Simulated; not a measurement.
Before relaxation, clean slab, lower half held (Mo, Im-3m (No. 229), (1 0 0) face):

```xyz
20
Lattice="6.2604 0.0000 0.0000 0.0000 6.2604 0.0000 0.0000 0.0000 23.2604" Properties=species:S:1:pos:R:3 pbc="T T T"
Mo    1.5651    4.6953    8.5000
Mo    1.5651    1.5651    8.5000
Mo    4.6953    4.6953    8.5000
Mo    4.6953    1.5651    8.5000
Mo    3.1302    3.1302   10.0651
Mo    3.1302    0.0000   10.0651
Mo    0.0000    3.1302   10.0651
Mo    0.0000    0.0000   10.0651
Mo    4.6953    1.5651   11.6302
Mo    4.6953    4.6953   11.6302
Mo    1.5651    1.5651   11.6302
Mo    1.5651    4.6953   11.6302
Mo    0.0000    0.0000   13.1953
Mo    0.0000    3.1302   13.1953
Mo    3.1302    0.0000   13.1953
Mo    3.1302    3.1302   13.1953
Mo    1.5651    4.6953   14.7604
Mo    1.5651    1.5651   14.7604
Mo    4.6953    4.6953   14.7604
Mo    4.6953    1.5651   14.7604
```

The calculation used DFT PBE+D3(BJ), scalar-relativistic, plane waves, PAW. Cutoff 420 eV; k points 5×5×1 on the computed 20-atom cell (Γ-centred); Gaussian smearing, width 0.10 eV; no spin polarisation. The cell repeats along c with a dipole correction in the vacuum.

Atoms 1, 2, 3, 4, 5, 6, 7, 8 (counted from 1) are held. The cell is fixed. Force threshold 0.03 eV/Å.

```
step E − E_final (eV) largest force (eV/Å)
   1             0.477                 1.129
   2             0.214                 1.003
   3             0.006                 0.189
   4             0.002                 0.045
   5             0.000                 0.003
```

Q: What is the final structure?

A:
```
Mo
1.0
     6.26043    0.00000    0.00000
     0.00000    6.26043    0.00000
     0.00000    0.00000   23.26043
Mo
20
Direct
  0.25000 0.75000 0.36543
  0.25000 0.25000 0.36543
  0.75000 0.75000 0.36543
  0.75000 0.25000 0.36543
  0.50000 0.50000 0.43271
  0.50000 0.00000 0.43271
  0.00000 0.50000 0.43271
  0.00000 0.00000 0.43271
  0.75000 0.25000 0.49869
  0.75000 0.75000 0.49869
  0.25000 0.25000 0.49869
  0.25000 0.75000 0.49869
  0.00000 0.00000 0.56877
  0.00000 0.50000 0.56877
  0.50000 0.00000 0.56877
  0.50000 0.50000 0.56877
  0.25000 0.75000 0.62814
  0.25000 0.25000 0.62814
  0.75000 0.75000 0.62814
  0.75000 0.25000 0.62814
```

Cost: 1 run of about 5.1 core-minutes, on Intel Xeon 6975P-C (Granite Rapids) (shared hosts).